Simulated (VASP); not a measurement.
WS2, 3 atoms in the cell. The cell holds a slab with vacuum, 3 atoms: a = 3.184 Å, b = 3.184 Å, c = 16.951 Å, α = 90.00°, β = 90.00°, γ = 120.00°. 

```yaml
Program: VASP 6.6.1
Task: relaxation of cell and atoms
Functional: LDA
Potentials_or_basis: VASP PAW LDA potentials, release 64 (W_sv, S)
Cutoff: 600 eV
k_mesh: 8 × 8 × 2
Occupations: gaussian, width 0.02 eV
Spin: no spin polarisation
Ladder: gaps
Further_INCAR_settings: ALGO = Fast; EDIFF = 1e-07; IBRION = 2; EDIFFG = -0.02; NSW = 40; ISIF = 3
```

Potentials or basis: VASP PAW LDA potentials, release 64 (W_sv, S).

Run with:

```bash
$ cat potpaw_LDA.64/W_sv/POTCAR potpaw_LDA.64/S/POTCAR > POTCAR
$ mpirun -np 1 vasp_std > vasp.out
```

Hardware: 1 thread of Intel(R) Xeon(R) Platinum 8488C (Sapphire Rapids), on a shared host.

Q: Estimate the wall time of this run.

A: Wall time 7 min on 1 thread of Intel(R) Xeon(R) Platinum 8488C (Sapphire Rapids) (shared host), peak memory 0.29 GiB. Counts: scf iterations 98, k points 20, ion steps 6.
